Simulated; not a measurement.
The system is KNi2S2.

```
CELL_PARAMETERS angstrom
-1.89550 1.89550 6.41450
1.89550 -1.89550 6.41450
1.89550 1.89550 -6.41450
ATOMIC_POSITIONS crystal
Ni 0.25000 0.75000 0.50000
Ni 0.75000 0.25000 0.50000
K 0.00000 0.00000 0.00000
S 0.64000 0.64000 0.00000
S 0.36000 0.36000 0.00000
```

Base run:

| Quantity | Value |
| --- | --- |
| Program | unnamed code |
| Functional | r2SCAN |
| Potentials or basis | built-in PAW |
| Cutoff | 500 eV (not typed: the program's choice for these potentials) |
| k mesh | 10 × 10 × 10 |
| Occupations | fermi-dirac, width 0.05 eV |
| Spin | collinear spin, ferromagnetic start |
| Starting moments | [1.0, 1.0, 0.0, 0.0, 0.0] μB |

Its results: band gap on the k mesh none (metal or under the smearing width); pressure -4.4 GPa; net moment 2.99 μB per cell; site moments Ni +1.17; K +0.01; S +0.26 μB; largest force 1.331 eV/Å.

Problem. The run is repeated on the same cell with these changes: functional from r2SCAN to RPBE; cutoff from 500 eV (not typed: the program's choice for these potentials) to 420 eV (not typed: the program's choice for these potentials). What comes out?

Solution. Band gap on the k mesh none (metal or under the smearing width); pressure -0.3 GPa; net moment 2.63 μB per cell; site moments Ni +1.02; K +0.01; S +0.21 μB; largest force 1.079 eV/Å.

Caveats: the PAW data sets come from PBE, with cores solved anew for the run's functional, which leaves a small shift of forces and pressure; forces of over 1 eV/Å show positions far from the minimum, so gaps and moduli don't describe the material at rest; the magnetic or orbital state may not be the lowest (some runs).

Wall-clock times with 5 atoms in the input: RPBE band structure, 44 s on 2 threads of Intel Xeon Platinum 8488C (Sapphire Rapids); r2SCAN band structure, 56 s on 2 threads of Intel Xeon 6975P-C (Granite Rapids). Launch command: `dft run input.yaml --threads 2 --pin off --max-ram 5632MiB --backend cpu --events-out ev --progress --plain --runs-dir out`. This isn't a like-for-like benchmark. The hosts were shared with other jobs. The program was a development build.
